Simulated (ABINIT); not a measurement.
# In2Au (Fm-3m) in ABINIT: notebook, part 2 of 2

ABINIT 10.8.3 (patched build).

## (4) Single point, PBE

run.abi

```
pp_dirpath "./"
pseudos "Au.GGA_PBE-JTH.xml, In.GGA_PBE-JTH.xml"

acell 3*1.0 Angstrom
rprim
     0.0000000000     3.2510000000     3.2510000000
     3.2510000000     0.0000000000     3.2510000000
     3.2510000000     3.2510000000     0.0000000000
ntypat 2
znucl 79 49
natom 3
typat 1 2 2
xred
     0.0000000000     0.0000000000     0.0000000000
     0.7500000000     0.7500000000     0.7500000000
     0.2500000000     0.2500000000     0.2500000000

ecut 25.0
pawecutdg 47.0

kptopt 1
ngkpt 3 3 3
nshiftk 1
shiftk 0.0 0.0 0.0

ixc 11

nband 23
occopt 3
tsmear 0.05 eV

nstep 100
tolvrs 1.0e-9

iomode 3
prtwf 0
prtden 0
prteig 0
prtebands 0
prtvol 2
```

Potentials or basis: JTH PAW PBE v2.0.

The run is started by

```
abinit run.abi > log 2>&1
```

run.abo:

```text
.Version 10.8.3 of ABINIT
 Symmetries : space group Fm -3 m (#225); Bravais cF (face-center cubic)
================================================================================
 Values of the parameters that define the memory need of the present run
     intxc =       0    ionmov =       0      iscf =      17    lmnmax =      18
     lnmax =       6     mgfft =      40  mpssoang =       3    mqgrid =    3001
     natom =       3  nloc_mem =       2    nspden =       1   nspinor =       1
    nsppol =       1      nsym =      48    n1xccc =       1    ntypat =       2
    occopt =       3   xclevel =       2
       mpw =        2785          nfft =       64000          nkpt =           4
 PAW method is used; the additional fine FFT grid is defined by:
   mgfftf=        54    nfftf =    157464
================================================================================
================================================================================

--------------------------------------------------------------------------------
------------- Echo of variables that govern the present computation ------------
--------------------------------------------------------------------------------
 -outvars: echo values of preprocessed input variables --------
            acell      1.8897261259E+00  1.8897261259E+00  1.8897261259E+00 Bohr
              amu      1.96966540E+02  1.14820000E+02
             ecut      2.50000000E+01 Hartree
              ixc          11
         kptrlatt        3    0    0      0    3    0      0    0    3
          kptrlen      2.60646615E+01
            natom           3
            nband          23
            ngfft          40      40      40
          ngfftdg          54      54      54
             nkpt           4
            nstep         100
             nsym          48
           ntypat           2
           occopt           3
        pawecutdg      4.70000000E+01 Hartree
         pawxcdev           0
           prtden           0
        prtebands           0
           prteig           0
           prtvol           2
            prtwf           0
            rprim      0.0000000000E+00  3.2510000000E+00  3.2510000000E+00
                       3.2510000000E+00  0.0000000000E+00  3.2510000000E+00
                       3.2510000000E+00  3.2510000000E+00  0.0000000000E+00
          spgroup         225
           tolvrs      1.00000000E-09
           tsmear      1.83746611E-03 Hartree
            typat      1  2  2
           useylm           1
           xangst      0.0000000000E+00  0.0000000000E+00  0.0000000000E+00
                       4.8765000000E+00  4.8765000000E+00  4.8765000000E+00
                       1.6255000000E+00  1.6255000000E+00  1.6255000000E+00
            xcart      0.0000000000E+00  0.0000000000E+00  0.0000000000E+00
                       9.2152494530E+00  9.2152494530E+00  9.2152494530E+00
                       3.0717498177E+00  3.0717498177E+00  3.0717498177E+00
             xred      0.0000000000E+00  0.0000000000E+00  0.0000000000E+00
                       7.5000000000E-01  7.5000000000E-01  7.5000000000E-01
                       2.5000000000E-01  2.5000000000E-01  2.5000000000E-01
            znucl       79.00000   49.00000

================================================================================

 chkinp: Checking input parameters for consistency.

================================================================================
== DATASET  1 ==================================================================

[... 172 lines left out ...]
 Eigenvalues (hartree) for nkpt=   4  k points:
 kpt#   1, nband= 23, wtk=  0.03704, kpt=  0.0000  0.0000  0.0000 (reduced coord)
  -0.31057   -0.31057   -0.30506   -0.30506   -0.30506   -0.29484   -0.29484   -0.29484
  -0.28738   -0.28738   -0.13066    0.02833    0.02833    0.02833    0.05948    0.05948
   0.25083    0.35104    0.35104    0.35104    0.37587    0.37587    0.37588
      occupation numbers for kpt#   1
   2.00000    2.00000    2.00000    2.00000    2.00000    2.00000    2.00000    2.00000
   2.00000    2.00000    2.00000    2.00000    2.00000    2.00000    2.00000    2.00000
   0.00030    0.00000    0.00000    0.00000    0.00000    0.00000    0.00000
 kpt#   2, nband= 23, wtk=  0.29630, kpt=  0.3333  0.0000  0.0000 (reduced coord)
  -0.30497   -0.30497   -0.30392   -0.30240   -0.30240   -0.29723   -0.29723   -0.29688
  -0.29343   -0.29343   -0.08491    0.00751    0.03666    0.03666    0.05785    0.05785
   0.11637    0.28265    0.28265    0.29483    0.35883    0.37947    0.37947
      occupation numbers for kpt#   2
   2.00000    2.00000    2.00000    2.00000    2.00000    2.00000    2.00000    2.00000
   2.00000    2.00000    2.00000    2.00000    2.00000    2.00000    2.00000    2.00000
   2.00000    0.00000    0.00000    0.00000    0.00000    0.00000    0.00000
 kpt#   3, nband= 23, wtk=  0.22222, kpt=  0.3333  0.3333  0.0000 (reduced coord)
  -0.30911   -0.30755   -0.30120   -0.30120   -0.30081   -0.29962   -0.29785   -0.29785
  -0.29390   -0.28761   -0.06551    0.00503    0.04429    0.04429    0.04671    0.05863
   0.14597    0.19807    0.19807    0.23025    0.33940    0.51083    0.51203
      occupation numbers for kpt#   3
   2.00000    2.00000    2.00000    2.00000    2.00000    2.00000    2.00000    2.00000
   2.00000    2.00000    2.00000    2.00000    2.00000    2.00000    2.00000    2.00000
   2.00000    2.00000    2.00000    1.83335    0.00000    0.00000    0.00000
 kpt#   4, nband= 23, wtk=  0.44444, kpt= -0.3333  0.3333  0.0000 (reduced coord)
  -0.30507   -0.30431   -0.30399   -0.30165   -0.30053   -0.29851   -0.29828   -0.29631
  -0.29476   -0.29388   -0.02291    0.00161    0.03613    0.04923    0.05334    0.05384
   0.09323    0.10741    0.21441    0.28953    0.44416    0.44854    0.45722
      occupation numbers for kpt#   4
   2.00000    2.00000    2.00000    2.00000    2.00000    2.00000    2.00000    2.00000
   2.00000    2.00000    2.00000    2.00000    2.00000    2.00000    2.00000    2.00000
   2.00000    2.00000    1.99997    0.00000    0.00000    0.00000    0.00000
 Total charge density [el/Bohr^3]
)     Maximum=    3.6427E+00  at reduced coord.    0.7407    0.7593    0.7593
)Next maximum=    3.6427E+00  at reduced coord.    0.7593    0.7407    0.7593
)     Minimum=    1.3604E-03  at reduced coord.    0.5000    0.5000    0.5000
)Next minimum=    1.3827E-03  at reduced coord.    0.5000    0.5000    0.4815
   Integrated=    3.7000E+01

--- !EnergyTerms
iteration_state     : {dtset: 1, }
comment             : Components of total free energy in Hartree
kinetic             :  3.67811181418493E+01
hartree             :  4.47249251437008E+01
xc                  : -1.81690932910927E+01
Ewald energy        : -1.19292299013747E+02
psp_core            :  6.90110271543962E+00
local_psp           : -1.26158594112838E+02
PAW spherical_terms :  2.49593713437321E+01
internal            : -1.50253469072956E+02
'-kT*entropy'       : -2.34752589042917E-04
total_energy        : -1.50253703825545E+02
total_energy_eV     : -4.08861156968613E+03
...

--- !EnergyTermsDC
iteration_state     : {dtset: 1, }
comment             : '"Double-counting" decomposition of free energy'
band_energy         : -4.93822296431972E+00
Ewald energy        : -1.19292299013747E+02
psp_core            :  6.90110271543962E+00
xc_dc               : -4.98202801121060E+01
PAW spherical_terms :  1.68962565672531E+01
internal            : -1.50253442807480E+02
'-kT*entropy'       : -2.34752589042917E-04
total_energy_dc     : -1.50253677560069E+02
total_energy_dc_eV  : -4.08861085496612E+03
...

--- !EnergyTermsWithPAWCore
iteration_state     : {dtset: 1, }
comment             : 'Components of total free energy, including PAW core contributions'
Total energy        : -3.07754533912612E+04
Total energy DC     : -3.07754533649957E+04
Total energy (eV)   : -8.37442749124794E+05
Total energy DC (eV): -8.37442748410074E+05
...

 Cartesian components of stress tensor (hartree/bohr^3)
  sigma(1 1)= -1.74650786E-04  sigma(3 2)=  0.00000000E+00
  sigma(2 2)= -1.74650786E-04  sigma(3 1)=  0.00000000E+00
  sigma(3 3)= -1.74650786E-04  sigma(2 1)=  0.00000000E+00

-Cartesian components of stress tensor (GPa)         [Pressure=  5.1384E+00 GPa]
- sigma(1 1)= -5.13840351E+00  sigma(3 2)=  0.00000000E+00
- sigma(2 2)= -5.13840351E+00  sigma(3 1)=  0.00000000E+00
- sigma(3 3)= -5.13840351E+00  sigma(2 1)=  0.00000000E+00

== END DATASET(S) ==============================================================
================================================================================

 -outvars: echo values of variables after computation  --------
            acell      1.8897261259E+00  1.8897261259E+00  1.8897261259E+00 Bohr
           etotal     -1.5025367756E+02
            fcart     -2.0544925910E-30  2.9676004092E-30 -2.2827695455E-30
                       1.3696617273E-30 -4.5655390911E-30  2.5110465001E-30
                       6.8483086366E-31  1.5979386819E-30 -2.2827695455E-31
            rprim      0.0000000000E+00  3.2510000000E+00  3.2510000000E+00
                       3.2510000000E+00  0.0000000000E+00  3.2510000000E+00
                       3.2510000000E+00  3.2510000000E+00  0.0000000000E+00
           strten     -1.7465078556E-04 -1.7465078556E-04 -1.7465078556E-04
                       0.0000000000E+00  0.0000000000E+00  0.0000000000E+00
           xangst      0.0000000000E+00  0.0000000000E+00  0.0000000000E+00
                       4.8765000000E+00  4.8765000000E+00  4.8765000000E+00
                       1.6255000000E+00  1.6255000000E+00  1.6255000000E+00
             xred      0.0000000000E+00  0.0000000000E+00  0.0000000000E+00
                       7.5000000000E-01  7.5000000000E-01  7.5000000000E-01
                       2.5000000000E-01  2.5000000000E-01  2.5000000000E-01
 Calculation completed.
```

Results:

```
Free energy                                           : -4088.6109 eV
Pressure                                              : 5.1 GPa
Band gap on the k mesh                                : none (metal or under the smearing width)
Valence electrons inside the program's atomic spheres : Au 9.59; In 11.20
```

Caveat: the k mesh is coarse (spacing up to 0.56 Å⁻¹), so the values aren't converged. The run has no spin-orbit coupling, so splittings on Au are missing.

## (5) Single point, PBEsol

run.abi

```
# Pseudopotentials
pp_dirpath "./"
pseudos "Au.GGA_PBE-JTH.xml, In.GGA_PBE-JTH.xml"

# Structure
acell 4.5976082913 4.5976082913 4.5976082913 Angstrom
rprim
     0.0000000000     0.7071067812     0.7071067812
     0.7071067812     0.0000000000     0.7071067812
     0.7071067812     0.7071067812     0.0000000000
ntypat 2
znucl 79 49
natom 3
typat 1 2 2
xred
     0.0000000000     0.0000000000     0.0000000000
     0.7500000000     0.7500000000     0.7500000000
     0.2500000000     0.2500000000     0.2500000000

# Plane-wave basis
ecut 25.0
pawecutdg 47.0

# k points
kptopt 1
ngkpt 4 4 4
nshiftk 1
shiftk 0.0 0.0 0.0

# Exchange and correlation
ixc -116133

# Bands and occupations
nband 23
occopt 3
tsmear 0.00183747

# SCF cycle
nstep 100
tolvrs 1.0e-9

# Output
iomode 3
prtwf 0
prtden 0
prteig 0
prtebands 0
enunit 2
```

The run is started by

```
abinit run.abi > log 2>&1
```

Results (log left out):

| Property | Result |
| --- | --- |
| Free energy | -4090.0979 eV |
| Pressure | 0.9 GPa |
| Band gap on the k mesh | none (metal or under the smearing width) |
| Valence electrons inside the program's atomic spheres | Au 9.60; In 11.19 |

Levels at points of the mesh, in eV from the Fermi level:
```csv
k point,band 14,band 15,band 16,band 17,band 18,band 19,band 20,band 21,band 22,band 23
"(0.00, 0.00, 0.00)",-5.59,-4.72,-4.72,0.37,3.14,3.14,3.14,3.81,3.81,3.81
"(0.50, 0.00, 0.00)",-5.32,-4.73,-4.73,-4.62,0.92,0.92,1.81,2.85,3.69,3.69
"(0.50, 0.50, 0.00)",-4.89,-4.89,-4.76,-4.20,-1.86,-1.86,-0.20,2.47,9.08,9.08
```

Caveat: the k mesh is coarse (spacing up to 0.42 Å⁻¹), so the values aren't converged; the PAW data sets were made with another functional, which shifts forces and pressure a little. Spin-orbit coupling is left out, which matters for the levels of Au.

## (6) Single point, r2SCAN

run.abi

```
# Pseudopotentials
pp_dirpath "./"
pseudos "Au.GGA_PBE-JTH.xml, In.GGA_PBE-JTH.xml"

# Structure
acell 4.5976082913 4.5976082913 4.5976082913 Angstrom
rprim
     0.0000000000     0.7071067812     0.7071067812
     0.7071067812     0.0000000000     0.7071067812
     0.7071067812     0.7071067812     0.0000000000
ntypat 2
znucl 79 49
natom 3
typat 1 2 2
xcart
     0.0000000000     0.0000000000     0.0000000000
     9.2152494467     9.2152494467     9.2152494467
     3.0717498156     3.0717498156     3.0717498156

# Plane-wave basis
ecut 30.0
pawecutdg 52.0

# k points
kptopt 1
ngkpt 4 4 4
nshiftk 1
shiftk 0.0 0.0 0.0

# Exchange and correlation
ixc -497498
usekden 1
pawxcdev 0

# Bands and occupations
nband 23
occopt 3
tsmear 0.05 eV

# SCF cycle
nstep 100
tolvrs 1.0e-7

# Output
iomode 3
prtwf 0
prteig 0
prtebands 0
enunit 2
prtden 1
prtvha 1
prtvclmb 1
prtpot 1
```

Potentials or basis: JTH PAW PBE v2.0.

The run is started by

```
abinit run.abi > log 2>&1
```

run.abo:

```text
.Version 10.8.3 of ABINIT
 Symmetries : space group Fm -3 m (#225); Bravais cF (face-center cubic)
================================================================================
 Values of the parameters that define the memory need of the present run
     intxc =       0    ionmov =       0      iscf =      17    lmnmax =      18
     lnmax =       6     mgfft =      45  mpssoang =       3    mqgrid =    3001
     natom =       3  nloc_mem =       2    nspden =       1   nspinor =       1
    nsppol =       1      nsym =      48    n1xccc =       1    ntypat =       2
    occopt =       3   xclevel =       2
       mpw =        3676          nfft =       91125          nkpt =           8
 PAW method is used; the additional fine FFT grid is defined by:
   mgfftf=        60    nfftf =    216000
================================================================================
================================================================================

--------------------------------------------------------------------------------
------------- Echo of variables that govern the present computation ------------
--------------------------------------------------------------------------------
 -outvars: echo values of preprocessed input variables --------
            acell      8.6882205048E+00  8.6882205048E+00  8.6882205048E+00 Bohr
              amu      1.96966540E+02  1.14820000E+02
             ecut      3.00000000E+01 Hartree
           enunit           2
              ixc     -497498
         kptrlatt        4    0    0      0    4    0      0    0    4
          kptrlen      3.47528820E+01
[... 255 lines left out ...]
iteration_state     : {dtset: 1, }
comment             : 'Components of total free energy, including PAW core contributions'
Total energy        : -3.07770474115646E+04
Total energy DC     : -3.07770474288931E+04
Total energy (eV)   : -8.37486124626954E+05
Total energy DC (eV): -8.37486125098487E+05
...

 Cartesian components of stress tensor (hartree/bohr^3)
  sigma(1 1)= -7.30305767E-05  sigma(3 2)=  0.00000000E+00
  sigma(2 2)= -7.30305767E-05  sigma(3 1)=  0.00000000E+00
  sigma(3 3)= -7.30305767E-05  sigma(2 1)=  0.00000000E+00

-Cartesian components of stress tensor (GPa)         [Pressure=  2.1486E+00 GPa]
- sigma(1 1)= -2.14863375E+00  sigma(3 2)=  0.00000000E+00
- sigma(2 2)= -2.14863375E+00  sigma(3 1)=  0.00000000E+00
- sigma(3 3)= -2.14863375E+00  sigma(2 1)=  0.00000000E+00

== END DATASET(S) ==============================================================
================================================================================

 -outvars: echo values of variables after computation  --------
            acell      8.6882205048E+00  8.6882205048E+00  8.6882205048E+00 Bohr
           etotal     -6.2651013499E+01
            fcart      5.8438900365E-29 -5.8438900365E-29 -5.8438900365E-29
                       1.4609725091E-29 -1.0226807564E-28  1.6070697600E-28
                      -7.3048625456E-29  1.6070697600E-28 -1.0226807564E-28
            rprim      0.0000000000E+00  7.0710678120E-01  7.0710678120E-01
                       7.0710678120E-01  0.0000000000E+00  7.0710678120E-01
                       7.0710678120E-01  7.0710678120E-01  0.0000000000E+00
           strten     -7.3030576666E-05 -7.3030576666E-05 -7.3030576666E-05
                       0.0000000000E+00  0.0000000000E+00  0.0000000000E+00
           xangst      0.0000000000E+00  0.0000000000E+00  0.0000000000E+00
                       4.8765000001E+00  4.8765000001E+00  4.8765000001E+00
                       1.6255000000E+00  1.6255000000E+00  1.6255000000E+00
             xred      0.0000000000E+00  0.0000000000E+00  0.0000000000E+00
                       7.5000000000E-01  7.5000000000E-01  7.5000000000E-01
                       2.5000000000E-01  2.5000000000E-01  2.5000000000E-01
 Calculation completed.
```

Results:

```yaml
Free_energy: -1704.8209 eV
Pressure: 2.1 GPa
Band_gap_on_the_k_mesh: none (metal or under the smearing width)
Valence_electrons_inside_the_program's_atomic_spheres: Au 9.63; In 11.17
```

Caveat: the k mesh is coarse (spacing up to 0.42 Å⁻¹), so the values aren't converged; totals of a meta-GGA on PAW files have another zero than those of a GGA; the PAW data sets were made with another functional, which shifts forces and pressure a little. The run has no spin-orbit coupling, so splittings on Au are missing.

## (7) The runs side by side

```csv
level,k mesh,cutoff (eV),fine-grid cutoff,mesh quality,gap on the mesh (eV),pressure (GPa)
PBE,9 × 9 × 9,680,1278.94 eV,not flagged,none,5.6
PBE,6 × 6 × 6,680,1278.94 eV,not flagged,none,5.8
PBE,3 × 3 × 3,680,1278.94 eV,coarse,none,5.1
PBEsol,4 × 4 × 4,680,1278.94 eV,coarse,none,0.9
r2SCAN,4 × 4 × 4,816,1414.99 eV,coarse,none,2.1
```

Alike in all rows: task single point; potentials or basis JTH PAW PBE v2.0; no spin polarisation; cell as given; smearing fermi-dirac 0.05 eV.

Caveats: some runs use coarse meshes; the PAW data sets were made with another functional, which shifts forces and pressure a little (some runs); totals of a meta-GGA on PAW files have another zero than those of a GGA (some runs).

Absolute energies hang on the potentials; compare differences alone.
